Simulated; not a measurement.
The calculation used DFT PBE, scalar-relativistic, plane waves, PAW. All cells share a 420 eV cutoff and Γ-centred k meshes spaced at most about 0.3 Å⁻¹ (2π included). Spin is collinear.

Temperature and zero-point effects are left out.

Two relaxed structures of GdCl3:

A. (parallel moments up to 6.8 μB) Space group I4mm (No. 107), tetragonal, a = 5.148 Å, c = 13.447 Å. Gd has 1 Cl at 2.45 Å and 4 Cl at 2.68 Å; around Cl on a site of symmetry 2mm lie 2 Gd at 2.68 Å; around Cl on a site of symmetry 4mm lies 1 Gd at 2.45 Å.

B. (parallel moments up to 6.9 μB) Space group P6_3/m (No. 176), hexagonal, a = 7.558 Å, c = 4.063 Å. Gd is surrounded by 6 Cl at 2.82 Å and 3 Cl at 3.01 Å; Cl is surrounded by 2 Gd at 2.82 Å, 1 Gd at 3.01 Å and 8 Cl at 3.28–3.38 Å.

Task: Which is lower in energy, and by how much?

Result: B is lower, by 114 meV/atom. A has space group I4mm (No. 107), 44.5 Å³/atom and a gap of 2.47 eV on its mesh; B has space group P6_3/m (No. 176), 25.1 Å³/atom and a gap of 2.04 eV. Counting Cl atoms around Gd (those within 1.25 times the shortest such distance or 1.15 times the sum of covalent radii; a plus sign parts nearer from farther groups), A has Gd 1+4 and B has Gd 9. Origin: A, invented; B, reached from a Materials Project cell.

Weakly bound directions are ill-defined at this level, which has no dispersion term (I4mm), and this can change margins and order among such cells. Kohn–Sham gaps at this level usually fall short of measured ones. The 4f shell of Gd is treated without a Hubbard U, which places its levels poorly. The magnetic state reached may not be the lowest. Cells relaxed within their symmetry can be saddle points. Some candidate types were left out of the draw beforehand, so a known form may be missing.
